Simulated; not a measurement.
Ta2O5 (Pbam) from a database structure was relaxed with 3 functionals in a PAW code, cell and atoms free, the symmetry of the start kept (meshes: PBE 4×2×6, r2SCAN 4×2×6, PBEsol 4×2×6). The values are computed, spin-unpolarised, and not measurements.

The PBEsol result:
Space group Pbam (No. 55). a = 5.709 Å, b = 11.987 Å, c = 3.571 Å, α = 90.00°, β = 90.00°, γ = 90.00°
```tsv
atom	site	symmetry	x	y	z
Ta	4h	..m	0.1501	0.8573	0.5000
O	4g	..m	0.2609	0.8835	0.0000
O	4h	..m	0.3951	0.7331	0.5000
O	2b	..2/m	0.0000	0.0000	0.5000
```

Space group Pbam (No. 55), orthorhombic; a = 5.709 Å, b = 11.987 Å, c = 3.571 Å in the conventional setting, 17.45 Å³ an atom. Ta is surrounded by 5 O at 1.81–2.04 Å; O is surrounded by 2 Ta at 1.92 Å; O is surrounded by 2 Ta at 1.81–2.04 Å; O is surrounded by 2 Ta at 1.91 Å.

**Question.** Order the functionals by the relaxed volume, smallest first.
A. PBEsol
B. PBE
C. r2SCAN

**Answer.** C (17.28 Å³/atom), A (17.45 Å³/atom), B (17.99 Å³/atom).

**Question.** How does the cell change with r2SCAN?

**Answer.** a = 5.597 Å, b = 12.129 Å, c = 3.563 Å; the volume differs by -1.0 % from PBEsol's. Ta has 5 O at 1.81–2.05 Å; O has 2 Ta at 1.92 Å; O has 2 Ta at 1.81–2.05 Å (further sites aren't listed).

**Question.** How does the cell change with PBE?

**Answer.** a = 5.791 Å, b = 12.034 Å, c = 3.615 Å; the volume differs by +3.1 % from PBEsol's. Around Ta lie 5 O at 1.82–2.07 Å; around O lie 2 Ta at 1.94 Å; around O lie 2 Ta at 1.82–2.07 Å (further sites aren't listed).

**Question.** Held at the r2SCAN cell, what mean stress does PBE find, and does its sign point to its own minimum?

**Answer.** Yes. PBE +3.84 GPa, and its relaxed volume is +4.2 % from r2SCAN's. Compression counts positive, so a positive stress asks for a larger cell.

Wall-clock times with 14 atoms in the input: PBE band structure, 28 s; PBEsol relaxation, 35 s; r2SCAN relaxation, 70 s; PBE relaxation, 2 min. They ran on one NVIDIA H100 GPU, with 2 threads of AMD EPYC 7R13 (Zen 3). The times give a sense of scale, and aren't a controlled comparison. The hosts were shared with other jobs. The program was a development build.
